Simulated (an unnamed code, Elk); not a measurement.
**Na: computed DOS**

```yaml
crystal:
  lattice:
    - [-2.11750, 2.11750, 2.11750]
    - [2.11750, -2.11750, 2.11750]
    - [2.11750, 2.11750, -2.11750]
  atoms:
    - { symbol: Na, position: [0.00000, 0.00000, 0.00000] }
```

Conventional cell: a = 4.235 Å, b = 4.235 Å, c = 4.235 Å, α = 90.00°, β = 90.00°, γ = 90.00°. Na (atom 1) has 8 Na at 3.67 Å as nearest neighbours.

Structure: COD 9011002, as refined from experiment and not relaxed.

All numbers below come from Elk 11.2.3 with local patches, DFT, PBE, all-electron APW+lo, Dirac cores, scalar-relativistic bands.

Sampling and basis: a Γ-centred 11×11×11 k mesh, Fermi–Dirac smearing of 0.0544 eV, R·Kmax = 8 on the mean sphere radius, lmax = 10, no spin polarisation; local orbitals for empty d or f shells were added to the species files; the unnamed code's LAPW agrees with Elk's plain run of this crystal in finding no gap (where the two part, Elk's levels and gaps are left out).

(1) Which of the resolved shells contributes most within 0.3 eV of the Fermi level?

(2) Tabulate the density of states.

Results:

(1) Na s, with 6 % of all states there; Na p follows with 5 %.

(2) States per eV and cell, averaged over 0.6 eV, from -3.2 to 3.5 eV, with energies (bin centres) from the Fermi level; empty bins are left out. The partial columns, the largest 3 alone, are parts inside the muffin-tin spheres by angular momentum, or the part between the spheres (interstitial), summed over atoms of an element.
```json
{"E (eV)": "-3.0", "total": "0.09", "interstitial": "0.08", "Na s": "0.01", "Na p": "0.00"}
{"E (eV)": "-2.4", "total": "0.21", "interstitial": "0.19", "Na s": "0.02", "Na p": "0.00"}
{"E (eV)": "-1.9", "total": "0.29", "interstitial": "0.26", "Na s": "0.03", "Na p": "0.01"}
{"E (eV)": "-1.3", "total": "0.36", "interstitial": "0.31", "Na s": "0.03", "Na p": "0.01"}
{"E (eV)": "-0.7", "total": "0.41", "interstitial": "0.36", "Na s": "0.03", "Na p": "0.01"}
{"E (eV)": "-0.1", "total": "0.49", "interstitial": "0.43", "Na s": "0.03", "Na p": "0.02"}
{"E (eV)": "0.5", "total": "0.61", "interstitial": "0.55", "Na s": "0.03", "Na p": "0.03"}
{"E (eV)": "1.0", "total": "0.54", "interstitial": "0.48", "Na s": "0.02", "Na p": "0.03"}
{"E (eV)": "1.6", "total": "0.44", "interstitial": "0.39", "Na s": "0.02", "Na p": "0.02"}
{"E (eV)": "2.2", "total": "0.65", "interstitial": "0.57", "Na s": "0.04", "Na p": "0.03"}
{"E (eV)": "2.8", "total": "0.71", "interstitial": "0.63", "Na s": "0.03", "Na p": "0.04"}
{"E (eV)": "3.3", "total": "0.64", "interstitial": "0.57", "Na s": "0.03", "Na p": "0.03"}
```

Wall times: unnamed code, 2.3 s on one thread of Arm Neoverse V2. The hosts were shared, so the times are rough. The unnamed code was a development build.
